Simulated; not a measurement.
**Structures of NiO2: which is lowest?**

Plane-wave DFT with scalar-relativistic PAW potentials, cutoff 420 eV, Γ-centred meshes chosen by cell and gap, Gaussian smearing with energies taken to zero width. Every cell was relaxed (cell and atoms) in a run of its own, within the symmetry of its start. Functional: PBE+D3(BJ).

Relaxed structures (starts from databases or built by putting these elements on another compound's sites):
A. C2/m, 3 atoms in the computed cell, a = 4.873 Å, b = 2.814 Å, c = 4.761 Å, β = 109.7°; sites (symmetry × multiplicity) Ni 2/m × 2, O m × 4; start: database
B. R-3m, 3 atoms in the computed cell, a = 2.811 Å, c = 14.444 Å; sites (symmetry × multiplicity) Ni -3m × 3, O 3m × 6; start: database
C. P-3m1, 3 atoms in the computed cell, a = 2.814 Å, c = 4.432 Å; sites (symmetry × multiplicity) Ni -3m. × 1, O 3m. × 2; start: database

Rank them by energy. Could pressure change the order?

```csv
structure,group,E − E(lowest) (meV/atom),V (Å³/atom),gap on mesh (eV)
C,P-3m1,0.0,10.13,0.91
A,C2/m,0.6,10.24,0.93
B,R-3m,10.3,10.98,1.00
```

C and A are level within the 2 meV/atom that separate runs leave open. The two lowest differ in volume by under 3 %, too little for a first-order estimate of what pressure does to that pair (other pairs aren't weighed here). Other structures may lie lower than all of these, and vibrations aren't counted.

Timing: 3 timed runs behind this (PBE+D3(BJ) cell relaxation; inputs of 3 atoms) needed 9.1 to 86 s of wall time each, on 1 to 2 threads of various Arm Neoverse and Intel Xeon processors. Launch command of the longest: `dft run input.yaml --threads 1 --pin off --max-ram 2560MiB --backend cpu --events-out ev --progress --plain --runs-dir out`. The hosts were shared, so the times are rough. The program was a development build.
